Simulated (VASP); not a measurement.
Al2FeO4:

```
Fe Al O
1.0
     0.00000    4.09502    4.09502
     4.09502    0.00000    4.09502
     4.09502    4.09502    0.00000
Fe Al O
2 4 8
Direct
  0.12500 0.12500 0.12500
  0.87500 0.87500 0.87500
  0.50000 0.50000 0.50000
  0.00000 0.50000 0.50000
  0.50000 0.50000 0.00000
  0.50000 0.00000 0.50000
  0.26330 0.26330 0.26330
  0.28990 0.73670 0.73670
  0.26330 0.26330 0.71010
  0.73670 0.28990 0.73670
  0.71010 0.26330 0.26330
  0.73670 0.73670 0.73670
  0.26330 0.71010 0.26330
  0.73670 0.73670 0.28990
```

```yaml
Program: VASP 6.6.1
Task: relaxation of cell and atoms
Functional: PBE
Potentials_or_basis: VASP PAW PBE potentials, release 64 (Fe, Al, O)
Cutoff: 600 eV
k_mesh: 5 × 5 × 5
Occupations: methfessel-paxton, width 0.0337 eV
Spin: collinear spin, typed start
Starting_moments: "[4.0, -4.0, 0.0, 0.0, 0.0, 0.0, 0.0, 0.0, 0.0, 0.0, 0.0, 0.0, 0.0, 0.0] μB"
Hubbard_terms: Fe d U = 3.54 eV
```

At the start: pressure 1.9 GPa; volume 9.81 Å³/atom.

Question: How do energy, volume and symmetry change on relaxing?

Answer: Over 4 steps the energy falls by 8.6 meV/atom and the volume is 9.97 Å³/atom (+1.6 %); space group Fd-3m (No. 227, to 0.05 Å); moment 0.01 μB per cell.

The path:
```csv
step,energy change (eV),largest force (eV/Å),pressure (GPa),volume (Å³)
1,0.0000,0.9412,1.87,137.34
2,-0.0898,0.5011,0.10,139.63
3,-0.1200,0.0494,0.60,138.86
4,-0.1208,0.0194,-0.42,139.58
```

Final structure:
```xyz
14
Lattice="0.0000 4.1171 4.1164 4.1180 0.0000 4.1164 4.1180 4.1171 0.0000" Properties=species:S:1:pos:R:3 pbc="T T T"
Fe    1.0295    1.0293    1.0291
Fe    7.2065    7.2050    7.2036
Al    4.1169    4.1159    4.1190
Al    4.1169    6.1769    6.1719
Al    6.1781    6.1769    4.1190
Al    6.1781    4.1159    6.1719
O     2.1837    2.1830    2.1880
O     6.0485    4.2456    4.2388
O     3.9933    3.9927    2.1880
O     4.2465    6.0473    4.2388
O     2.1837    3.9927    3.9865
O     6.0485    6.0473    6.0521
O     3.9933    2.1830    3.9865
O     4.2465    4.2456    6.0521
```

The PBE+U cell relaxation behind this (14 atoms in its input) took 62 min on one MPI rank of Intel Xeon 6975P-C (Granite Rapids). Launch command: `mpirun -np 1 vasp_std > vasp.out`. The host was shared with other jobs, which can slow a run.
